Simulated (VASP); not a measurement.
Crystal: Ti3InC.

```
Ti In C
1.0
     4.23556    0.00000    0.00000
     0.00000    4.23556    0.00000
     0.00000    0.00000    4.23556
Ti In C
3 1 1
Direct
  0.50000 0.50000 0.00000
  0.50000 0.00000 0.50000
  0.00000 0.50000 0.50000
  0.00000 0.00000 0.00000
  0.50000 0.50000 0.50000
```

The cell comes from a database or a generator and needn't be the stable form of this composition.

Base run:

- Program: VASP 6.6.1
- Functional: PBE
- Potentials or basis: VASP PAW PBE potentials, release 64 (Ti_sv, In_d, C)
- Cutoff: 520 eV
- k mesh: 6 × 6 × 6
- Occupations: fermi-dirac, width 0.3 eV
- Spin: no spin polarisation

Its results: band gap on the k mesh none (metal or under the smearing width); pressure 2.9 GPa.

**Question.** The run is repeated on the same cell with these changes: occupations from fermi-dirac, width 0.3 eV to fermi-dirac, width 0.1 eV. What comes out?

**Answer.** Band gap on the k mesh none (metal or under the smearing width); pressure 1.3 GPa.

Of two timed runs behind this (PBE single point; inputs of 5 atoms), the shorter needed 40 s of wall time and the longer 46 s, on one MPI rank of Intel Xeon Platinum 8488C (Sapphire Rapids). Launch command: `mpirun -np 1 vasp_std > vasp.out`. The hosts were shared, so the times are rough.
